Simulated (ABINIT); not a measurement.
# SnS2 (Berndtite-2T) (P-3m1) in ABINIT: further runs

One crystal, SnS2 (Berndtite-2T), is run at these levels: LDA; tasks: single point, relaxation of cell and atoms.

Everything below comes from runs of ABINIT 10.8.3 (patched build). Logs are shortened: lines on timing, memory, paths and dates and some standing lists are left out, and cuts for length are marked. The log counts tension as positive stress, the text compression.

### 1 Starting point

Symmetry: P-3m1, No. 164, trigonal system. Conventional cell: a = 3.639 Å, b = 3.639 Å, c = 5.868 Å, α = 90.00°, β = 90.00°, γ = 120.00°. Sn (site symmetry -3m) is surrounded by 6 S at 2.56 Å. S (site symmetry 3m) has 3 Sn at 2.56 Å as nearest neighbours.

### 2 Single point, LDA

run.abi

```
# Pseudopotentials
pp_dirpath "./"
pseudos "Sn.upf, S.upf"

# Structure
acell 3.639 3.639 5.868 Angstrom
rprim
     1.0000000000     0.0000000000     0.0000000000
    -0.5000000000     0.8660254038     0.0000000000
     0.0000000000     0.0000000000     1.0000000000
ntypat 2
znucl 50 16
natom 3
typat 1 2 2
xcart
     0.0000000000     0.0000000000     0.0000000000
     3.4383566841     1.9851361568     8.3166846745
    -0.0000000003     3.9702723141     2.7722282248

# Plane-wave basis
ecut 32.0

# k points
kptopt 1
ngkpt 6 6 4
nshiftk 1
shiftk 0.0 0.0 0.0

# Exchange and correlation
ixc 7

# Bands and occupations
nband 17
occopt 3
tsmear 0.05 eV

# SCF cycle
nstep 100
tolvrs 1.0e-10

# Output
iomode 3
prtwf 0
prtden 0
prteig 0
prtebands 0
enunit 2
```

Potentials or basis: PseudoDojo NC SR LDA v0.4.1 standard.

Run with:

```
> abinit run.abi > log 2>&1
```

run.abo:

```text
.Version 10.8.3 of ABINIT
 Symmetries : space group P-3 m 1 (#164); Bravais hP (primitive hexag.)
================================================================================
 Values of the parameters that define the memory need of the present run
     intxc =       0    ionmov =       0      iscf =       7    lmnmax =       6
     lnmax =       6     mgfft =      60  mpssoang =       3    mqgrid =    3001
     natom =       3  nloc_mem =       1    nspden =       1   nspinor =       1
    nsppol =       1      nsym =      12    n1xccc =    2501    ntypat =       2
    occopt =       3   xclevel =       1
       mpw =        3944          nfft =       77760          nkpt =          24
================================================================================
================================================================================

--------------------------------------------------------------------------------
------------- Echo of variables that govern the present computation ------------
--------------------------------------------------------------------------------
 -outvars: echo values of preprocessed input variables --------
            acell      6.8767133722E+00  6.8767133722E+00  1.1088912907E+01 Bohr
              amu      1.18710000E+02  3.20660000E+01
             ecut      3.20000000E+01 Hartree
           enunit           2
              ixc           7
         kptrlatt        6    0    0      0    6    0      0    0    4
          kptrlen      4.12602802E+01
            natom           3
            nband          17
            ngfft          36      36      60
             nkpt          24
            nstep         100
             nsym          12
           ntypat           2
           occopt           3
           prtden           0
        prtebands           0
           prteig           0
            prtwf           0
            rprim      1.0000000000E+00  0.0000000000E+00  0.0000000000E+00
                      -5.0000000000E-01  8.6602540380E-01  0.0000000000E+00
                       0.0000000000E+00  0.0000000000E+00  1.0000000000E+00
          spgroup         164
           tolvrs      1.00000000E-10
           tsmear      1.83746611E-03 Hartree
            typat      1  2  2
           xangst      0.0000000000E+00  0.0000000000E+00  0.0000000000E+00
                       1.8195000000E+00  1.0504888148E+00  4.4009999990E+00
                      -6.7335026444E-17  2.1009776296E+00  1.4670000010E+00
            xcart      0.0000000000E+00  0.0000000000E+00  0.0000000000E+00
                       3.4383566861E+00  1.9851361583E+00  8.3166846783E+00
                      -1.2724475866E-16  3.9702723166E+00  2.7722282286E+00
             xred      0.0000000000E+00  0.0000000000E+00  0.0000000000E+00
                       6.6666666667E-01  3.3333333333E-01  7.4999999983E-01
                       3.3333333333E-01  6.6666666667E-01  2.5000000017E-01
            znucl       50.00000   16.00000

================================================================================

 chkinp: Checking input parameters for consistency.

================================================================================
== DATASET  1 ==================================================================

--- !DatasetInfo
iteration_state: {dtset: 1, }
dimensions: {natom: 3, nkpt: 24, mband: 17, nsppol: 1, nspinor: 1, nspden: 1, mpw: 3944, }
cutoff_energies: {ecut:  32.0, pawecutdg:  -1.0, }
electrons: {nelect:   2.60000000E+01, charge:   0.00000000E+00, occopt:   3.00000000E+00, tsmear:   1.83746611E-03, }
meta: {optdriver: 0, ionmov: 0, optcell: 0, iscf: 7, paral_kgb: 0, }
...

 Exchange-correlation functional for the present dataset will be:
  LDA: Perdew-Wang 92 LSD fit to Ceperley-Alder data - ixc=7
  J.P.Perdew and Y.Wang, PRB 45, 13244 (1992)

 Real(R)+Recip(G) space primitive vectors, cartesian coordinates (Bohr,Bohr^-1):
 R(1)=  6.8767134  0.0000000  0.0000000  G(1)=  0.1454183  0.0839573  0.0000000
 R(2)= -3.4383567  5.9554085  0.0000000  G(2)=  0.0000000  0.1679146  0.0000000
 R(3)=  0.0000000  0.0000000 11.0889129  G(3)=  0.0000000  0.0000000  0.0901802
 Unit cell volume ucvol=  4.5413131E+02 bohr^3
 Angles (23,13,12)=  9.00000000E+01  9.00000000E+01  1.20000000E+02 degrees

 getcut: wavevector=  0.0000  0.0000  0.0000  ngfft=  36  36  60
         ecut(hartree)=     32.000   => boxcut(ratio)=   2.05580

--- Pseudopotential description ------------------------------------------------
- pspini: atom type   1  psp file is ./Sn.upf
12 -1012 2 -1 1608                            pspcod,pspxc,lmax,lloc,mmax
     nproj     2     2     2

- pspini: atom type   2  psp file is ./S.upf
12 -1012 2 -1 1132                            pspcod,pspxc,lmax,lloc,mmax
     nproj     2     2     2

   1.29411660E+03                                ecore*ucvol(ha*bohr**3)
--------------------------------------------------------------------------------

================================================================================

--- !BeginCycle
iteration_state: {dtset: 1, }
solver: {iscf: 7, nstep: 100, nline: 4, wfoptalg: 0, }
tolerances: {tolvrs: 1.00E-10, }
...

     iter   Etot(hartree)      deltaE(h)  residm     vres2
 ETOT  1  -100.31695952080    -1.003E+02 4.457E-01 2.185E+02
 ETOT  2  -100.73030394333    -4.133E-01 6.127E-03 5.798E+01
 ETOT  3  -100.73801107295    -7.707E-03 3.332E-03 1.189E-01
 ETOT  4  -100.73803630246    -2.523E-05 2.322E-03 4.066E-03
 ETOT  5  -100.73803785446    -1.552E-06 2.444E-03 5.741E-04
 ETOT  6  -100.73803788764    -3.317E-08 5.813E-04 7.279E-05
 ETOT  7  -100.73803789068    -3.042E-09 3.244E-04 1.093E-06
 ETOT  8  -100.73803789088    -2.015E-10 1.151E-04 3.627E-07
 ETOT  9  -100.73803789091    -3.111E-11 6.026E-05 1.288E-08
 ETOT 10  -100.73803789091     3.340E-12 6.181E-05 4.437E-11

 At SCF step   10       vres2   =  4.44E-11 < tolvrs=  1.00E-10 =>converged.

 Cartesian components of stress tensor (hartree/bohr^3)
  sigma(1 1)=  3.43730494E-05  sigma(3 2)=  0.00000000E+00
  sigma(2 2)=  3.43730492E-05  sigma(3 1)=  0.00000000E+00
  sigma(3 3)=  4.10653497E-05  sigma(2 1)=  0.00000000E+00

--- !ResultsGS
iteration_state: {dtset: 1, }
comment   : Summary of ground state results
lattice_vectors:
- [  6.8767134,   0.0000000,   0.0000000, ]
- [ -3.4383567,   5.9554085,   0.0000000, ]
- [  0.0000000,   0.0000000,  11.0889129, ]
lattice_lengths: [   6.87671,    6.87671,   11.08891, ]
lattice_angles: [ 90.000,  90.000, 120.000, ] # degrees, (23, 13, 12)
lattice_volume:   4.5413131E+02
convergence: {deltae:  3.340E-12, res2:  4.437E-11, residm:  6.181E-05, diffor: null, }
etotal    :  -1.00738038E+02
entropy   :   0.00000000E+00
fermie    :   1.55363989E-01
cartesian_stress_tensor: # hartree/bohr^3
- [  3.43730494E-05,   0.00000000E+00,   0.00000000E+00, ]
- [  0.00000000E+00,   3.43730492E-05,   0.00000000E+00, ]
- [  0.00000000E+00,   0.00000000E+00,   4.10653497E-05, ]
pressure_GPa:  -1.0769E+00
xred      :
- [  0.0000E+00,   0.0000E+00,   0.0000E+00, Sn]
- [  6.6667E-01,   3.3333E-01,   7.5000E-01,  S]
- [  3.3333E-01,   6.6667E-01,   2.5000E-01,  S]
cartesian_forces: # hartree/bohr
- [ -0.00000000E+00,  -0.00000000E+00,  -0.00000000E+00, ]
- [ -0.00000000E+00,  -0.00000000E+00,  -3.03196816E-04, ]
- [ -0.00000000E+00,  -0.00000000E+00,   3.03196816E-04, ]
force_length_stats: {min:   0.00000000E+00, max:   3.03196816E-04, mean:   2.02131211E-04, }
...

 Integrated electronic density in atomic spheres:
 ------------------------------------------------
 Atom  Sphere_radius  Integrated_density
    1        2.00000         10.49506428
    2        2.00000          3.86859107
    3        2.00000          3.86859107
================================================================================

 ----iterations are completed or convergence reached----

 Mean square residual over all n,k,spin=   40.937E-08; max=  61.808E-06
 reduced coordinates (array xred) for    3 atoms
       0.000000000000      0.000000000000      0.000000000000
       0.666666666667      0.333333333333      0.749999999833
       0.333333333333      0.666666666667      0.250000000167
 rms dE/dt=  1.5849E-03; max dE/dt=  3.3621E-03; dE/dt below (all hartree)
    1       0.000000000000      0.000000000000      0.000000000000
    2       0.000000000000      0.000000000000      0.003362123089
    3       0.000000000000      0.000000000000     -0.003362123089

 cartesian coordinates (angstrom) at end:
    1      0.00000000000000     0.00000000000000     0.00000000000000
    2      1.81950000000000     1.05048881480940     4.40099999901747
    3     -0.00000000000000     2.10097762961880     1.46700000098253

 cartesian forces (hartree/bohr) at end:
    1     -0.00000000000000    -0.00000000000000    -0.00000000000000
    2     -0.00000000000000    -0.00000000000000    -0.00030319681622
    3     -0.00000000000000    -0.00000000000000     0.00030319681622
 frms,max,avg= 1.4292835E-04 3.0319682E-04   0.000E+00  0.000E+00  0.000E+00 h/b

 cartesian forces (eV/Angstrom) at end:
    1     -0.00000000000000    -0.00000000000000    -0.00000000000000
    2     -0.00000000000000    -0.00000000000000    -0.01559100715296
    3     -0.00000000000000    -0.00000000000000     0.01559100715296
 frms,max,avg= 7.3496713E-03 1.5591007E-02   0.000E+00  0.000E+00  0.000E+00 e/A
 length scales=  6.876713372178  6.876713372178 11.088912906827 bohr
              =  3.639000000000  3.639000000000  5.868000000000 angstroms
 Fermi (or HOMO) energy (hartree) =   0.15536   Average Vxc (hartree)=  -0.37497
 Eigenvalues (hartree) for nkpt=  24  k points:
 kpt#   1, nband= 17, wtk=  0.00694, kpt=  0.0000  0.0000  0.0000 (reduced coord)
  -0.63651   -0.63651   -0.63457   -0.63361   -0.63361   -0.37914   -0.30012   -0.08034
   0.10767    0.10767    0.11828    0.11828    0.13256    0.19529    0.25919    0.32574
   0.32574
      occupation numbers for kpt#   1
   2.00000    2.00000    2.00000    2.00000    2.00000    2.00000    2.00000    2.00000
   2.00000    2.00000    2.00000    2.00000    1.99999    0.00000    0.00000    0.00000
   0.00000
 prteigrs : prtvol=0 or 1, do not print more k-points.

 Fermi (or HOMO) energy (eV) =   4.22767   Average Vxc (eV)= -10.20333
 Eigenvalues (   eV  ) for nkpt=  24  k points:
 kpt#   1, nband= 17, wtk=  0.00694, kpt=  0.0000  0.0000  0.0000 (reduced coord)
 -17.32023  -17.32023  -17.26754  -17.24139  -17.24139  -10.31699   -8.16660   -2.18619
   2.92981    2.92981    3.21866    3.21866    3.60714    5.31402    7.05301    8.86390
   8.86390
 prteigrs : prtvol=0 or 1, do not print more k-points.

--- !EnergyTerms
iteration_state     : {dtset: 1, }
comment             : Components of total free energy in Hartree
kinetic             :  5.48648173804095E+01
hartree             :  2.82122263933966E+01
xc                  : -2.80782950059121E+01
Ewald energy        : -5.87863436710174E+01
psp_core            :  2.84965285125253E+00
local_psp           : -8.04010340985432E+01
non_local_psp       : -1.93990617271565E+01
internal            : -1.00738037877571E+02
'-kT*entropy'       : -1.33377363608179E-08
total_energy        : -1.00738037890908E+02
total_energy_eV     : -2.74122165871178E+03
band_energy         : -7.19396558180881E+00
...

 Cartesian components of stress tensor (hartree/bohr^3)
  sigma(1 1)=  3.43730494E-05  sigma(3 2)=  0.00000000E+00
  sigma(2 2)=  3.43730492E-05  sigma(3 1)=  0.00000000E+00
  sigma(3 3)=  4.10653497E-05  sigma(2 1)=  0.00000000E+00

-Cartesian components of stress tensor (GPa)         [Pressure= -1.0769E+00 GPa]
- sigma(1 1)=  1.01129003E+00  sigma(3 2)=  0.00000000E+00
- sigma(2 2)=  1.01129002E+00  sigma(3 1)=  0.00000000E+00
- sigma(3 3)=  1.20818430E+00  sigma(2 1)=  0.00000000E+00

== END DATASET(S) ==============================================================
================================================================================

 -outvars: echo values of variables after computation  --------
            acell      6.8767133722E+00  6.8767133722E+00  1.1088912907E+01 Bohr
           etotal     -1.0073803789E+02
            fcart     -0.0000000000E+00 -0.0000000000E+00 -0.0000000000E+00
                      -0.0000000000E+00 -0.0000000000E+00 -3.0319681622E-04
                      -0.0000000000E+00 -0.0000000000E+00  3.0319681622E-04
            rprim      1.0000000000E+00  0.0000000000E+00  0.0000000000E+00
                      -5.0000000000E-01  8.6602540380E-01  0.0000000000E+00
                       0.0000000000E+00  0.0000000000E+00  1.0000000000E+00
           strten      3.4373049419E-05  3.4373049192E-05  4.1065349687E-05
                       0.0000000000E+00  0.0000000000E+00  0.0000000000E+00
           xangst      0.0000000000E+00  0.0000000000E+00  0.0000000000E+00
                       1.8195000000E+00  1.0504888148E+00  4.4009999990E+00
                      -6.7335026444E-17  2.1009776296E+00  1.4670000010E+00
             xred      0.0000000000E+00  0.0000000000E+00  0.0000000000E+00
                       6.6666666667E-01  3.3333333333E-01  7.4999999983E-01
                       3.3333333333E-01  6.6666666667E-01  2.5000000017E-01
 Calculation completed.
```

Wall time 49 s (1 thread of Arm Neoverse V1, shared host); peak memory 0.09 GiB.

Results:

| Quantity | Value |
| --- | --- |
| Free energy | -2741.2217 eV |
| Largest force | 0.016 eV/Å |
| Band gap on the k mesh | 1.27 eV, indirect (least direct gap 1.71 eV) |
| Valence electrons inside the program's atomic spheres | Sn 10.50; S 3.87 |

Forces in eV/Å, atoms in the order of the input:
```
Sn   0.000  0.000  0.000
S    0.000  0.000 -0.016
S    0.000  0.000  0.016
```

Caveat: the cutoff is too short for stress, so the log's stress isn't used; spin-orbit coupling is left out, which moves the levels of the heavy elements.

### 3 Relaxation of cell and atoms, LDA

run.abi

```
pp_dirpath "./"
pseudos "Sn.upf, S.upf"

acell 3.639 3.639 5.868 Angstrom
rprim
     1.0000000000     0.0000000000     0.0000000000
    -0.5000000000     0.8660254038     0.0000000000
     0.0000000000     0.0000000000     1.0000000000
ntypat 2
znucl 50 16
natom 3
typat 1 2 2
chkprim 0
chksymtnons 0
tolsym 1.0e-6
xred
            0.0            0.0            0.0
            2/3            1/3            3/4
            1/3            2/3            1/4

ecut 36.0
ecutsm 0.5

kptopt 1
ngkpt 6 6 4
nshiftk 1
shiftk 0.0 0.0 0.0

ixc 7

nband 17
occopt 3
tsmear 0.00183747

nstep 80
tolvrs 1.0e-12

iomode 3
prteig 0
prtebands 0
prtwf 0
prtden 0

ionmov 2
optcell 2
ntime 50
tolmxf 2.0e-5
dilatmx 1.08
```

Potentials or basis: PseudoDojo NC SR LDA v0.4.1 standard.

Run with:

```
> abinit run.abi > log 2>&1
```

It took 19 min on 1 thread of Arm Neoverse V1, shared host; peak memory 0.13 GiB.

Results (log left out):

```
Free energy                            : -2741.2397 eV
Relaxed volume                         : 21.71 Å³/atom
Relaxed cell                           : a = 3.637 Å, b = 3.637 Å, c = 5.685 Å, α = 90.00°, β = 90.00°, γ = 120.00°
Space group after relaxing (to 0.05 Å) : P-3m1 (No. 164)
Energy gained by relaxing              : 1.8 meV/atom
Ionic steps                            : 13
Pressure after relaxing                : 0.0 GPa
Band gap on the k mesh                 : 1.10 eV, indirect (least direct gap 1.51 eV)
```

The path:
| step | energy change (eV) | largest force (eV/Å) | pressure (GPa) | volume (Å³) |
| --- | --- | --- | --- | --- |
| 1 | 0.0000 | 0.0156 | -0.52 | 67.30 |
| 2 | -0.0003 | 0.0303 | -0.39 | 67.19 |
| 3 | -0.0010 | 0.0816 | 0.06 | 66.76 |
| 4 | -0.0012 | 0.0852 | 0.13 | 66.67 |
| 5 | -0.0026 | 0.0778 | 0.46 | 65.89 |
| 6 | -0.0036 | 0.0395 | 0.46 | 65.45 |
| 7 | -0.0044 | 0.0184 | 0.22 | 65.24 |
| 8 | -0.0047 | 0.0432 | 0.01 | 65.29 |
| 9 | -0.0050 | 0.0498 | -0.13 | 65.34 |
| 10 | -0.0053 | 0.0378 | -0.19 | 65.31 |
| 11 | -0.0055 | 0.0145 | -0.10 | 65.21 |
| 12 | -0.0055 | 0.0020 | -0.02 | 65.15 |
| 13 | -0.0055 | 0.0000 | 0.00 | 65.14 |

Final structure:
```
CELL_PARAMETERS angstrom
3.63718 0.00000 0.00000
-1.81859 3.14989 0.00000
0.00000 0.00000 5.68539
ATOMIC_POSITIONS crystal
Sn 0.00000 0.00000 0.00000
S 0.66667 0.33333 0.74209
S 0.33333 0.66667 0.25791
```

Caveat: spin-orbit coupling is left out, which moves the levels of the heavy elements.
